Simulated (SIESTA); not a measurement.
SbAs under changes of volume

One of the cells (25.854 Å³/atom); the others are scaled copies at fixed shape and fractional positions:

```
Sb As
1.0
     2.02608    1.16976    3.63626
    -2.02608    1.16976    3.63626
     0.00000   -2.33952    3.63626
Sb As
1 1
Direct
  0.50000 0.50000 0.50000
  0.00000 0.00000 0.00000
```

Measurements of this composition are mostly on another form, of space group No. 160.

* Program: SIESTA 5.4.2
* Functional: PBE
* Potentials or basis: PseudoDojo 0.4 standard (PBE files)
* Basis: DZP (energy shift 0.002 Ry)
* Grid cutoff: 500 Ry
* Energy shift: 0.002 Ry
* k mesh: 8 × 8 × 8
* Occupations: fermi-dirac, width 0.05 eV
* Spin: no spin polarisation

| volume (Å³/atom) | energy over the lowest point (meV/atom) | pressure (GPa) |
| --- | --- | --- |
| 23.826 | 38.59 | 6.6 |
| 24.333 | 20.70 | 4.8 |
| 24.840 | 9.76 | 3.0 |
| 25.854 | 0.00 | 0.2 |
| 26.361 | ? | ? |
| 26.868 | 6.54 | -2.2 |

Q: What does the run at 26.361 Å³/atom give?

A: Energy over the lowest point 1.35 meV/atom; pressure -1.1 GPa.

Worked out: A Birch-Murnaghan fit of order 3 (a polynomial in V^(-2/3)) to the other rows has its minimum at 25.91 Å³/atom with B0 = V·E''(V) = 62 GPa and B' = 5.3 at fixed shape and positions, which overstates the stiffness. It gives 1.61 meV/atom at 26.361 Å³/atom, against the run's 1.35, and -dE/dV = -1.0 GPa, against -1.1.

Energies are extrapolated to zero smearing.

Caveats: semicore shells carry a single zeta, which can move pressures by several GPa and volumes by a few percent; the basis of atomic orbitals isn't converged, which shifts pressures, moduli and gaps.

Time and hardware: 6 timed runs behind this (PBE single point; inputs of 2 atoms) needed 30 to 34 s of wall time each (median 32 s), on one thread of Arm Neoverse V1. Launch command of the longest: `siesta SbAs.fdf > SbAs.out 2>&1`. The hosts were shared with other jobs, which can slow a run.
